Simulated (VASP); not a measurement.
The system is Mn3AgN.

```
Ag Mn N
1.0
     4.01950    0.00000    0.00000
     0.00000    4.01950    0.00000
     0.00000    0.00000    4.01950
Ag Mn N
1 3 1
Direct
  0.00000 0.00000 0.00000
  0.50000 0.50000 0.00000
  0.50000 0.00000 0.50000
  0.00000 0.50000 0.50000
  0.50000 0.50000 0.50000
```

Base run:

| Property | Result |
| --- | --- |
| Program | VASP 6.6.1 |
| Functional | TB-mBJ |
| Potentials or basis | VASP PAW PBE potentials, release 64 (Ag, Mn_pv, N) |
| Cutoff | 520 eV |
| k mesh | 5 × 5 × 5 |
| Occupations | fermi-dirac, width 0.05 eV |
| Spin | collinear spin, ferromagnetic start |
| Starting moments | [0.0, 4.0, 4.0, 4.0, 0.0] μB |

Its results: net moment 10.36 μB per cell.

Problem. The run is repeated on the same cell with these changes: functional from TB-mBJ to PW91. What comes out?

Solution. Net moment 9.57 μB per cell.

Caveats: only a ferromagnetic start was run, and an antiferromagnetic order may lie lower in energy.

Wall times with 5 atoms in the input: PW91 band structure, 2.6 min; TB-mBJ band structure, 3.4 min. They ran on one MPI rank of AMD EPYC 9R45 (Zen 5). Launch command: `mpirun -np 1 vasp_std > vasp.out`. Each time covers all that its run computed. The hosts were shared with other jobs, which can slow a run.
